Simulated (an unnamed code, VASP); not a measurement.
## TaS2: VASP beside the unnamed code

The input INCAR:

```
  PREC = Accurate
  ENCUT = 520
  EDIFF = 1E-7
  ISMEAR = -1
  SIGMA = 0.05
  LREAL = False
  LASPH = True
  NELM = 100
  ALGO = Normal
  ISIF = 2
  LWAVE = False
  LCHARG = False
  GGA = PE
  NBANDS = 32
```

Contents of KPOINTS:

```
Automatic mesh
0
Gamma
  9 9 3
```

The input POSCAR:

```
TaS2
1.0
    3.3385202152      0.0000000000      0.0000000000
   -1.6692601076      2.8912433174      0.0000000000
    0.0000000000      0.0000000000     12.5510734900
Ta S
2 4
Direct
   -0.0180850000     -0.0133620000      0.7516810000
    0.0002040000      0.0075390000      0.2492450000
    0.3246630000      0.6688720000      0.3744700000
    0.6934120000      0.3555490000      0.8705340000
    0.6632620000      0.3310340000      0.6255100000
    0.3207140000      0.6490430000      0.1258640000
```

input.yaml

```yaml
crystal:
  lattice:
    - [3.3385202152, 0.0, 0.0]
    - [-1.6692601076, 2.8912433174, 0.0]
    - [0.0, 0.0, 12.55107349]
  atoms:
    - { symbol: Ta, position: [-0.018085, -0.013362, 0.751681] }
    - { symbol: Ta, position: [0.000204, 0.007539, 0.249245] }
    - { symbol: S, position: [0.324663, 0.668872, 0.37447] }
    - { symbol: S, position: [0.693412, 0.355549, 0.870534] }
    - { symbol: S, position: [0.663262, 0.331034, 0.62551] }
    - { symbol: S, position: [0.320714, 0.649043, 0.125864] }
hamiltonian:
  xc: pbe
  pseudopotentials: { kind: paw }
kpoints:
  mp_grid: { grid: [9, 9, 3] }
scf:
  occupations: { method: fermi_dirac, width: 0.05 }
output:
  forces: true
  stress: true
  eigenvalues: true
```

Change from the starting cell: atoms moved at random, drawn with an rms of 0.05 Å.

Alike in both runs: task single point; functional PBE; k mesh 9 × 9 × 3; occupations fermi-dirac, width 0.05 eV; no spin polarisation.

```csv
,VASP,unnamed code
version,VASP 6.6.1,unnamed code
potentials or method,"VASP PAW PBE potentials, release 64 (Ta_pv, S)",unnamed-code PAW
plane-wave cutoff (eV),520,420
valence electrons in the cell,46,50
```

```tsv
	VASP	unnamed code	unnamed code less VASP
gap on the k mesh at the Fermi level (eV)	none	none	-
pressure (GPa)	1.9	1.9	+0.02
largest component of the traceless stress (GPa)	1.76	1.75	-0.009
rms of the force components (eV/Å)	0.599	0.597	-0.0021
```

Atom by atom the forces differ by 0.003 eV/Å (rms over components). A gap of «none» marks a metal or a gap that the smearing closes. The two sets of potentials don't hold the same shells in valence.

Spin-orbit coupling is left out, which matters for the levels of Ta.

Run times:

- unnamed code: 19 s of wall time on 2 threads of an Arm Neoverse V1, started by `dft run input.yaml --threads 2 --pin off --max-ram 5120MiB --backend cpu --events-out ev --progress --plain --runs-dir out`.

Each run was timed once on a shared host, so it is rough. A time includes anything else that the run computed. The unnamed code was a development build. These times show the scale of the cost.
